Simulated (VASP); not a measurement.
Runs of VASP 6.6.1 on Na3Bi. It takes space group P6_3/mmc (No. 194, hexagonal). Conventional cell: a = 5.412 Å, b = 5.412 Å, c = 9.632 Å, α = 90.00°, β = 90.00°, γ = 120.00°. Na (site symmetry -6m2) is surrounded by 3 Bi at 3.12 Å and 6 Na at 3.52 Å. Around Na (site symmetry 3m) lie 4 Bi at 3.21 to 3.52 Å and 7 Na at 3.22 to 3.52 Å. Bi (site symmetry -6m2) has 11 Na at 3.12 to 3.52 Å as nearest neighbours. 

```csv
task,level,potentials or basis,spin,cell,cutoff (eV),k mesh for the DOS,occupations for the DOS,pressure (GPa)
band structure,PBE,"VASP PAW PBE potentials, release 64 (Na_pv, Bi_d)","SOC, no magnetisation","P6_3/mmc, 30.55 Å³/atom",520,-,-,(a)
relaxation of cell and atoms,PBEsol,"VASP PAW PBE potentials, release 64 (Na_pv, Bi_d)",off,relaxed,600,-,-,0.0
band structure,LDA,"VASP PAW LDA potentials, release 64 (Na_pv, Bi_d)",off,"P6_3/mmc, 30.55 Å³/atom",520,-,-,-1.1
band structure,PBE,"VASP PAW PBE potentials, release 64 (Na_pv, Bi_d)",off,"P6_3/mmc, 30.55 Å³/atom",520,-,-,0.7
```

Alike in all rows: k mesh 9 × 9 × 4; smearing methfessel-paxton 0.1 eV.

Estimate the missing entries.

(a) 0.8.

Caveats: the PAW data sets were made with another functional, which shifts forces and pressure a little (some runs).

Wall times with 8 atoms in the input: PBE band structure, 5.7 min; LDA band structure, 6 min; PBEsol cell relaxation, 7.8 min; PBE band structure with spin-orbit coupling, 32 min. They ran on 4 MPI ranks of Intel Xeon Platinum 8488C (Sapphire Rapids). This isn't a like-for-like benchmark. The hosts were shared with other jobs, which can slow a run.
